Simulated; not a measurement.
Crystal: ThSi2.

```
Th Si
1.0
     3.98500    0.00000    0.00000
    -1.99250    3.45111    0.00000
     0.00000    0.00000    4.22000
Th Si
1 2
Direct
  0.00000 0.00000 0.00000
  0.66667 0.33333 0.50000
  0.33333 0.66667 0.50000
```

Base run:

| Property | Result |
| --- | --- |
| Program | unnamed code |
| Functional | LDA |
| Potentials or basis | all-electron LAPW, scalar-relativistic |
| Cutoff | 212 eV |
| Density cutoff | 846 eV |
| Basis error allowed | 0.002 eV/atom |
| k mesh | 8 × 8 × 6 |
| Occupations | fermi-dirac, width 0.05 eV |
| Spin | no spin polarisation |

Its results: band gap on the k mesh none (metal or under the smearing width); pressure 1.5 GPa.

Q: After a change of settings the same cell gave: band gap on the k mesh none (metal or under the smearing width); pressure 7.8 GPa. Which change was it?
A. hubbard terms from none to Th f U = 6 eV
B. functional from LDA to PBEsol; basis error allowed from 0.002 eV/atom to 0.001 eV/atom
C. hubbard terms from none to Th f U = 8 eV

A: C.

Caveats: spin-orbit coupling is left out, which moves the levels of the heavy elements; U is the effective U less J, on atomic orbitals that reach past the spheres (some runs); U without spin polarisation on a metal has little footing (some runs); the U is typed as a test and isn't derived for this compound (some runs).

Not every run made on this cell is shown here.

Wall time of the runs with 3 atoms in the input: LDA single point, 3.1 s; PBEsol single point, 4 s; LDA+U single point (6 runs), 4.1 to 4.7 s each; PBEsol band structure, 6 s. They ran on 4 threads of various AMD EPYC processors. The times give a sense of scale, and aren't a controlled comparison. The hosts were shared, so the times are rough. The program was a development build.
